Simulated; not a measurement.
Cu3Sn: how the free axis answers a strain

Cu3Sn, Pmmn, a = 4.237 Å, b = 5.444 Å, c = 4.798 Å. The structure is a COD entry; whether it is the stable form wasn't checked. The program: PBEsol, PAW, 420 eV, Γ-centred 8×8×8 mesh on 8 atoms, Gaussian smearing 0.10 eV; no spin polarisation. Series: biaxial strain in the a-b plane, c and atoms relaxed; x is the strain in per cent. y is the change of c in per cent of 4.798 Å.

```
x (%) y (%)
 -3.0      ?
 -1.5   1.99
  0.0   0.00
  1.5  -2.06
  3.0  -4.01
```

Fit y = c1 x + c2 x² to the other rows, say what c1 measures, and predict the missing y.

Least squares on the rows shown. y = −1.339 x − 0.001010 x². With no stress along c, c1 = −(C13 + C23)/C33 = -1.339. At x = -3.0 the fit asked for gives 4.01 %. The run gave 4.00 %, so the fit is 0.01 % too high, within the rms miss on the fitted rows (0.03 %). The form still works here, 33 % of the fitted range beyond its end.

Time and hardware: 5 of the runs behind this (inputs of 8 atoms) took 34 s to 2.8 min of wall time each (median 2.4 min), on 2 threads of Arm Neoverse V2 or Intel Xeon 6975P-C (Granite Rapids). The hosts were shared with other jobs. The program was a development build.
